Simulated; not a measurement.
Single points with r2SCAN, PAW, spin-restricted, at the geometries given.

**Question.** Which of them gave these results: gap on the mesh 0.59 eV, pressure 0.9 GPa, largest force 0.09 eV/Å, largest positive Bader charge +1.50 e?
A.
LaCuSO (500 eV, 6×6×3 mesh on the cell that ran, as a rule the primitive one, gaussian 0.0464 eV)
```cif
data_structure
_symmetry_space_group_name_H-M 'P4/nmm:1'
_symmetry_Int_Tables_number 129
_cell_length_a 4.0210
_cell_length_b 4.0210
_cell_length_c 8.5702
_cell_angle_alpha 90.000
_cell_angle_beta 90.000
_cell_angle_gamma 90.000
_cell_volume 138.57
loop_
_atom_site_label
_atom_site_type_symbol
_atom_site_symmetry_multiplicity
_atom_site_Wyckoff_symbol
_atom_site_fract_x
_atom_site_fract_y
_atom_site_fract_z
_atom_site_occupancy
O1 O 2 a 0.50000 0.50000 0.00000 1
S1 S 2 c 0.50000 0.00000 0.66100 1
La1 La 2 c 0.50000 0.00000 0.14780 1
Cu1 Cu 2 b 0.50000 0.50000 0.50000 1
```
B.
BaAg2GeSe4 (500 eV, 5×5×5 mesh on the cell that ran, as a rule the primitive one, gaussian 0.0546 eV)
```cif
data_structure
_symmetry_space_group_name_H-M 'I222'
_symmetry_Int_Tables_number 23
_cell_length_a 7.0586
_cell_length_b 7.2636
_cell_length_c 8.2537
_cell_angle_alpha 90.000
_cell_angle_beta 90.000
_cell_angle_gamma 90.000
_cell_volume 423.18
loop_
_atom_site_label
_atom_site_type_symbol
_atom_site_symmetry_multiplicity
_atom_site_Wyckoff_symbol
_atom_site_fract_x
_atom_site_fract_y
_atom_site_fract_z
_atom_site_occupancy
Ge1 Ge 2 c 0.00000 0.00000 0.50000 1
Ba1 Ba 2 a 0.00000 0.00000 0.00000 1
Ag1 Ag 4 j 0.00000 0.50000 0.20920 1
Se1 Se 8 k 0.19300 0.19100 0.66025 1
```
C.
Rb2S3 (500 eV, 4×4×4 mesh on the cell that ran, as a rule the primitive one, gaussian 0.028 eV)
```cif
data_structure
_symmetry_space_group_name_H-M 'Cmc2_1'
_symmetry_Int_Tables_number 36
_cell_length_a 7.6353
_cell_length_b 10.5439
_cell_length_c 7.8955
_cell_angle_alpha 90.000
_cell_angle_beta 90.000
_cell_angle_gamma 90.000
_cell_volume 635.64
loop_
_atom_site_label
_atom_site_type_symbol
_atom_site_symmetry_multiplicity
_atom_site_Wyckoff_symbol
_atom_site_fract_x
_atom_site_fract_y
_atom_site_fract_z
_atom_site_occupancy
S1 S 8 b 0.22420 0.83870 0.84920 1
Rb1 Rb 4 a 0.50000 0.07000 0.68330 1
Rb2 Rb 4 a 0.50000 0.60490 0.96090 1
S2 S 4 a 0.50000 0.29470 0.00000 1
```

**Answer.** B. The others gave Rb2S3: gap 1.50 eV, -1.4 GPa; LaCuSO: gap 1.99 eV, -2.8 GPa.

Origins: Rb2S3, a database entry at a rescaled volume; LaCuSO, a database entry at a rescaled volume; BaAg2GeSe4, a database entry at a rescaled volume.

Run times: 3 timed runs behind this (inputs of 8 to 10 atoms) took 98 s to 4.6 min of wall time each, on one thread (processor not recorded). The program was a development build.
